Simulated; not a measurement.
The system is ZrGeSe.

```xyz
6
Lattice="3.6900 0.0000 0.0000 0.0000 3.6900 0.0000 0.0000 0.0000 8.2400" Properties=species:S:1:pos:R:3 pbc="T T T"
Zr    1.8450    0.0000    6.0317
Zr    0.0000    1.8450    2.2083
Se    1.8450    0.0000    3.1477
Se    0.0000    1.8450    5.0923
Ge    1.8450    1.8450    0.0000
Ge    0.0000    0.0000    0.0000
```

| Property | Result |
| --- | --- |
| Program | unnamed code |
| Task | single point |
| Functional | PBEsol |
| Potentials or basis | built-in PAW |
| Cutoff | 420 eV (not typed: the program's choice for these potentials) |
| k mesh | 7 × 7 × 4 |
| Occupations | fermi-dirac, width 0.05 eV |
| Spin | no spin polarisation |

On this cell: pressure -0.4 GPa; largest force 0.437 eV/Å; band gap on the k mesh none (metal or under the smearing width).

The same run follows on a disturbed copy (atoms moved at random, drawn with an rms of 0.05 Å):

```xyz
6
Lattice="3.6900 0.0000 0.0000 0.0000 3.6900 0.0000 0.0000 0.0000 8.2400" Properties=species:S:1:pos:R:3 pbc="T T T"
Zr    1.8733    0.0151    6.0242
Zr   -0.0337    1.8042    2.1855
Se    1.8485    0.0011    3.0940
Se   -0.0063    1.8652    5.1334
Ge    1.8293    1.8399   -0.0103
Ge    0.0179    0.0066   -0.0580
```

Task: What does the disturbed cell give?

Result: The energy (extrapolated to zero smearing) moves by +6.0 meV/atom; pressure 0.0 GPa; largest force 0.694 eV/Å; band gap on the k mesh none (metal or under the smearing width).

Forces in eV/Å, atoms in the order of the input:
```
Zr  -0.247 -0.033  0.340
Zr   0.277  0.371 -0.517
Se  -0.225 -0.212  0.283
Se   0.215 -0.076 -0.447
Ge   0.079  0.099  0.010
Ge  -0.099 -0.149  0.331
```

Stress tensor (GPa, compression positive):
```
 0.48  0.06  0.01
 0.06  0.06  0.21
 0.01  0.21 -0.66
```

Caveats: the PAW data sets come from PBE, with cores solved anew for the run's functional, which leaves a small shift of forces and pressure.

Time and hardware: of two timed runs behind this (PBEsol single point; inputs of 6 atoms), the shorter took 6.3 s of wall time and the longer 31 s, on 2 threads of Arm Neoverse V2. Launch command: `dft run input.yaml --threads 2 --pin off --max-ram 5632MiB --backend cpu --events-out ev --progress --plain --runs-dir out`. The hosts were shared, so the times are rough. The program was a development build.
